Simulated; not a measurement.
Density of states of Zr2Ni (I4/mcm, a = 6.501 Å, b = 6.501 Å, c = 5.238 Å, α = 90.00°, β = 90.00°, γ = 90.00°), in states per eV and primitive cell, averaged over bins of 0.5 eV. Level of theory: DFT PBE, scalar-relativistic, plane waves, PAW.

Plane waves to 420 eV, a k mesh through Γ of 10×10×10 on the computed 6-atom cell and Gaussian smearing (0.10 eV); no spin polarisation.

The cell is relaxed at this level. The states (both spins) are summed by tetrahedra on a 15×15×15 mesh at the self-consistent density. Energies are bin centres; the table starts no lower than −8 eV and ends at 6 eV, or lower where the solved bands end.

It is a metal at this level.

```csv
E − E_F (eV),total,Zr 4d,Ni 3d,Zr 5s,Ni 4s
-6.30,0.22,0.01,0.00,0.13,0.06
-5.80,0.50,0.03,0.01,0.27,0.16
-5.30,0.84,0.07,0.02,0.39,0.30
-4.80,1.27,0.19,0.06,0.45,0.50
-4.30,1.25,0.30,0.07,0.33,0.48
-3.80,2.03,0.74,0.28,0.50,0.45
-3.30,7.60,2.62,3.16,1.28,0.39
-2.80,10.77,2.71,7.02,0.74,0.14
-2.30,15.32,2.50,11.96,0.32,0.25
-1.80,8.95,1.77,6.31,0.44,0.20
-1.30,6.99,2.39,3.90,0.43,0.08
-0.80,6.83,5.06,1.10,0.33,0.06
-0.30,8.73,6.32,1.38,0.45,0.13
0.20,6.26,4.49,0.71,0.38,0.15
0.70,7.59,5.36,1.00,0.33,0.14
1.20,5.76,4.05,0.81,0.24,0.17
1.70,4.39,3.49,0.47,0.18,0.02
2.20,4.13,3.60,0.31,0.07,0.03
2.70,4.28,3.70,0.27,0.12,0.03
3.20,3.78,3.28,0.18,0.12,0.03
3.70,4.95,4.38,0.17,0.14,0.05
```

The columns after the total are the main Löwdin projections on the occupied valence shells of the potentials; 2 others are left out. The rest of the total lies in those, in shells that are empty in the free atom, which aren't projected, and between the atoms.

Spin polarisation was left out, and a magnetic state may lie lower.

A ferromagnetic start lost its moments in a first run, so spin was left out; other magnetic orders weren't tried.

Cost: 1 run of about 2.8 core-minutes, on Intel Xeon Platinum 8259CL (Skylake/Cascade Lake) (shared hosts).